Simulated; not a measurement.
Band table of ZrCl2

```
CELL_PARAMETERS angstrom
1.69100 0.97630 6.46000
-1.69100 0.97630 6.46000
0.00000 -1.95260 6.46000
ATOMIC_POSITIONS crystal
Zr 0.00000 0.00000 0.00000
Cl 0.57900 0.57900 0.57900
Cl 0.75400 0.75400 0.75400
```

Atom numbers follow the list: Zr1, Cl2, Cl3.

The cell is COD entry 1530902, as deposited and not checked against the literature; nothing was relaxed.

The calculation used DFT, PBE, all-electron LAPW, scalar-relativistic.

Sampling and basis: a Γ-centred 9×9×9 k mesh, Fermi–Dirac smearing of 0.01 eV, basis error target 1 meV/atom, no spin polarisation.

Path points, in fractions of the reciprocal vectors: Γ (0.000, 0.000, 0.000), T (0.500, 0.500, 0.500), H2 (0.818, 0.182, 0.500), H0 (0.500, -0.182, 0.182), L (0.500, 0.000, 0.000), S0 (0.341, -0.341, 0.000), S2 (0.659, 0.000, 0.341), F (0.500, 0.000, 0.500). Levels in eV from the valence-band top; bands 21 to 33, counted from the lowest band of the run. The gap is 0.87 eV, indirect from S0 (0.341, -0.341, 0) to the line Γ–S0 (0.341, -0.341, 0).

```
# k(1/Å) point b21 b22 b23 b24 b25 b26 b27 b28 b29 b30 b31 b32 b33
0.000 Γ -17.98 -17.13 -7.64 -4.58 -4.58 -4.46 -4.38 -4.38 -0.71 1.25 1.25 2.03 2.03
0.061 - -17.97 -17.14 -7.62 -4.58 -4.58 -4.51 -4.38 -4.38 -0.69 1.25 1.25 2.04 2.04
0.122 - -17.96 -17.16 -7.56 -4.63 -4.59 -4.59 -4.37 -4.37 -0.63 1.24 1.24 2.04 2.04
0.182 - -17.93 -17.19 -7.47 -4.81 -4.60 -4.60 -4.36 -4.36 -0.54 1.24 1.24 2.05 2.05
0.243 - -17.90 -17.23 -7.34 -5.04 -4.61 -4.61 -4.34 -4.34 -0.46 1.22 1.22 2.05 2.05
0.304 - -17.86 -17.27 -7.18 -5.28 -4.62 -4.62 -4.33 -4.33 -0.38 1.21 1.21 2.06 2.06
0.365 - -17.83 -17.31 -7.02 -5.51 -4.62 -4.62 -4.32 -4.32 -0.31 1.20 1.20 2.07 2.07
0.426 - -17.80 -17.34 -6.88 -5.69 -4.63 -4.63 -4.32 -4.32 -0.28 1.20 1.20 2.07 2.07
0.486 T -17.79 -17.35 -6.82 -5.77 -4.63 -4.63 -4.32 -4.32 -0.26 1.20 1.20 2.07 2.07
0.634 - -17.76 -17.34 -6.76 -5.80 -4.80 -4.63 -4.40 -4.37 -0.32 1.19 1.25 2.01 2.15
0.782 - -17.65 -17.31 -6.62 -5.90 -5.24 -4.68 -4.62 -4.48 -0.49 1.23 1.46 1.95 2.34
0.930 - -17.49 -17.27 -6.43 -6.05 -5.76 -5.05 -4.69 -4.59 -0.68 1.32 1.87 2.00 2.57
1.077 - -17.31 -17.22 -6.31 -6.23 -6.18 -5.46 -4.84 -4.68 -0.80 1.46 2.18 2.45 2.77
1.225 - -17.17 -17.14 -6.61 -6.44 -6.10 -5.75 -5.08 -4.80 -0.75 1.64 2.42 2.90 3.11
1.373 - -17.11 -17.00 -6.79 -6.66 -6.04 -5.84 -5.41 -4.93 -0.55 1.84 2.54 3.13 3.53
1.521 - -17.07 -16.91 -6.87 -6.74 -6.02 -5.81 -5.78 -5.07 -0.25 2.01 2.49 3.36 3.48
1.668 H2 -17.04 -16.89 -6.94 -6.61 -6.16 -5.99 -5.69 -5.19 -0.02 2.12 2.40 3.00 3.75
1.711 - -17.04 -16.89 -6.94 -6.61 -6.17 -5.99 -5.68 -5.20 -0.01 2.12 2.40 2.99 3.76
1.753 - -17.04 -16.89 -6.94 -6.61 -6.18 -5.99 -5.66 -5.21 -0.01 2.13 2.39 2.98 3.77
1.795 - -17.04 -16.89 -6.94 -6.61 -6.18 -6.00 -5.65 -5.21 0.00 2.13 2.38 2.97 3.77
1.838 - -17.04 -16.89 -6.94 -6.61 -6.19 -6.00 -5.64 -5.22 0.00 2.13 2.38 2.97 3.77
1.880 - -17.04 -16.89 -6.94 -6.61 -6.18 -6.00 -5.65 -5.21 0.00 2.13 2.38 2.97 3.77
1.922 - -17.04 -16.89 -6.94 -6.61 -6.18 -5.99 -5.66 -5.21 -0.01 2.13 2.39 2.98 3.77
1.965 - -17.04 -16.89 -6.94 -6.61 -6.17 -5.99 -5.68 -5.20 -0.01 2.12 2.40 2.99 3.76
2.007 H0 -17.04 -16.89 -6.94 -6.61 -6.16 -5.99 -5.69 -5.19 -0.02 2.12 2.40 3.00 3.75
2.091 - -17.03 -16.89 -6.94 -6.63 -6.24 -5.92 -5.64 -5.22 -0.01 2.14 2.37 2.93 3.80
2.176 - -17.03 -16.91 -6.91 -6.78 -6.22 -5.76 -5.61 -5.20 -0.12 2.18 2.41 2.97 3.75
2.260 - -17.03 -16.93 -6.96 -6.88 -6.20 -5.60 -5.52 -5.15 -0.32 2.28 2.49 3.05 3.60
2.345 - -17.03 -16.96 -7.13 -6.84 -6.20 -5.57 -5.25 -5.09 -0.55 2.43 2.59 3.13 3.40
2.429 - -17.03 -16.99 -7.27 -6.81 -6.21 -5.53 -5.05 -4.97 -0.77 2.60 2.68 3.10 3.32
2.514 - -17.04 -17.01 -7.37 -6.79 -6.22 -5.47 -5.00 -4.75 -0.94 2.62 2.81 3.04 3.37
2.598 - -17.04 -17.02 -7.43 -6.78 -6.23 -5.43 -4.98 -4.59 -1.05 2.54 2.94 3.04 3.47
2.683 L -17.05 -17.03 -7.46 -6.78 -6.24 -5.41 -4.97 -4.53 -1.09 2.50 2.99 3.04 3.54
2.818 - -17.08 -17.04 -7.38 -6.72 -6.25 -5.38 -4.95 -4.53 -1.10 2.46 2.79 3.02 3.38
2.954 - -17.19 -17.05 -7.18 -6.57 -6.26 -5.28 -4.89 -4.53 -1.08 2.17 2.53 2.95 2.99
3.090 - -17.35 -17.07 -6.97 -6.45 -6.08 -5.13 -4.80 -4.52 -1.00 1.67 2.41 2.49 2.85
3.225 - -17.53 -17.09 -7.03 -6.11 -5.71 -4.95 -4.68 -4.52 -0.85 1.23 2.04 2.28 2.69
3.361 - -17.70 -17.11 -7.24 -5.62 -5.29 -4.75 -4.55 -4.53 -0.70 1.00 1.69 2.15 2.48
3.496 - -17.85 -17.12 -7.45 -5.12 -4.90 -4.58 -4.54 -4.43 -0.65 1.02 1.44 2.06 2.26
3.632 - -17.94 -17.13 -7.59 -4.73 -4.60 -4.57 -4.43 -4.37 -0.69 1.17 1.30 2.03 2.10
3.768 Γ -17.98 -17.13 -7.64 -4.58 -4.58 -4.46 -4.38 -4.38 -0.71 1.25 1.25 2.03 2.03
3.926 - -17.93 -17.13 -7.58 -4.78 -4.64 -4.57 -4.45 -4.37 -0.68 1.14 1.32 2.04 2.12
4.084 - -17.80 -17.11 -7.39 -5.27 -5.00 -4.72 -4.56 -4.41 -0.65 0.94 1.54 2.11 2.33
4.243 - -17.61 -17.09 -7.13 -5.82 -5.45 -5.05 -4.63 -4.49 -0.69 0.87 1.99 2.31 2.55
4.401 - -17.39 -17.06 -6.91 -6.25 -5.93 -5.33 -4.80 -4.61 -0.75 1.00 2.58 2.67 2.74
4.559 - -17.19 -17.04 -6.89 -6.40 -6.31 -5.51 -5.09 -4.79 -0.69 1.28 2.63 3.09 3.34
4.718 - -17.03 -17.02 -6.93 -6.71 -6.21 -5.58 -5.46 -5.00 -0.46 1.67 2.54 3.46 3.50
4.876 - -17.03 -16.92 -6.90 -6.80 -6.12 -5.88 -5.58 -5.17 -0.14 2.04 2.43 3.04 3.77
5.034 S0 -17.04 -16.89 -6.94 -6.61 -6.19 -6.00 -5.64 -5.22 0.00 2.13 2.38 2.97 3.77
5.075 - -17.04 -16.89 -6.94 -6.61 -6.19 -6.00 -5.64 -5.22 0.00 2.13 2.38 2.96 3.78
5.116 - -17.04 -16.89 -6.94 -6.60 -6.20 -5.98 -5.65 -5.21 0.00 2.13 2.38 2.96 3.78
5.157 - -17.04 -16.89 -6.94 -6.60 -6.21 -5.97 -5.66 -5.21 0.00 2.13 2.38 2.95 3.78
5.198 - -17.04 -16.89 -6.94 -6.60 -6.22 -5.96 -5.67 -5.21 0.00 2.13 2.38 2.95 3.79
5.239 - -17.04 -16.89 -6.94 -6.60 -6.21 -5.97 -5.66 -5.21 0.00 2.13 2.38 2.95 3.78
5.280 - -17.04 -16.89 -6.94 -6.60 -6.20 -5.98 -5.65 -5.21 0.00 2.13 2.38 2.96 3.78
5.321 - -17.04 -16.89 -6.94 -6.61 -6.19 -6.00 -5.64 -5.22 0.00 2.13 2.38 2.96 3.78
5.362 S2 -17.04 -16.89 -6.94 -6.61 -6.19 -6.00 -5.64 -5.22 0.00 2.13 2.38 2.97 3.77
5.436 - -17.05 -16.89 -6.94 -6.68 -6.08 -5.98 -5.67 -5.20 -0.08 2.15 2.43 3.08 3.66
5.510 - -17.06 -16.90 -6.92 -6.81 -5.98 -5.85 -5.68 -5.18 -0.24 2.24 2.50 3.21 3.49
5.584 - -17.07 -16.91 -6.96 -6.90 -5.96 -5.73 -5.55 -5.16 -0.43 2.38 2.57 3.24 3.37
5.658 - -17.08 -16.93 -7.09 -6.90 -5.96 -5.66 -5.31 -5.15 -0.64 2.55 2.62 3.12 3.43
5.732 - -17.09 -16.95 -7.19 -6.90 -5.96 -5.58 -5.15 -5.07 -0.82 2.52 2.76 3.10 3.47
5.806 - -17.10 -16.96 -7.27 -6.90 -5.98 -5.48 -5.18 -4.88 -0.96 2.39 2.92 3.17 3.50
5.879 - -17.10 -16.97 -7.32 -6.91 -5.98 -5.39 -5.23 -4.75 -1.06 2.29 3.04 3.23 3.51
5.953 F -17.10 -16.97 -7.33 -6.91 -5.99 -5.31 -5.28 -4.70 -1.09 2.25 3.08 3.26 3.51
```

Run time: the run behind this (3 atoms in its input) took 2.3 min (wall time) on one thread (processor not recorded). The program was a development build.
